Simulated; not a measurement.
## Barrier of one jump, Ba in BaSi2

Method: DFT PBE, scalar-relativistic, plane waves, PAW. Settings: 420 eV cutoff, 3×3×2 k-mesh, shifted by half a step, Gaussian smearing of 0.10 eV, no spin polarisation.

Host crystal, relaxed:

```cif
data_structure
_symmetry_space_group_name_H-M 'P 1'
_symmetry_Int_Tables_number 1
_cell_length_a 4.1700
_cell_length_b 4.1700
_cell_length_c 5.0601
_cell_angle_alpha 90.000
_cell_angle_beta 90.000
_cell_angle_gamma 120.000
_cell_volume 76.20
loop_
_atom_site_label
_atom_site_type_symbol
_atom_site_fract_x
_atom_site_fract_y
_atom_site_fract_z
_atom_site_occupancy
Ba1 Ba 0.00000 0.00000 0.00000 1
Si1 Si 0.33333 0.66667 0.50000 1
Si2 Si 0.66667 0.33333 0.50000 1
```

In a supercell of 24 host sites, interstitial Ba hops to an equivalent place, moving 0.92 Å between the relaxed ends. Climbing-image nudged elastic band at fixed cell with images 0 (start) to 6 (end), the path measured over all atoms, converged to 0.05 eV/Å; the order of the saddle wasn't checked, and the small cell leaves errors of about a tenth of an eV.

Supercell rows in host cell vectors: 2 0 0; -2 -2 0; 0 0 -2. Ba was set at (0.000, 0.000, 0.500) of the host cell.

At the relaxed start Ba has 2 Si at 2.73 Å, 4 Si at 2.74 Å, 1 Ba at 2.85 Å, 1 Ba at 3.12 Å.

Spin-orbit coupling is left out, which matters for the bands and energies of heavy elements.

Task: What barrier does the band give, and what surrounds the atom at the top?

Result: 0.68 eV at image 3, where Ba has 6 Si at 2.64 Å, 2 Ba at 2.95 Å.

Cost: 1 run of about 39 core-minutes, on Arm Neoverse V1 (shared hosts).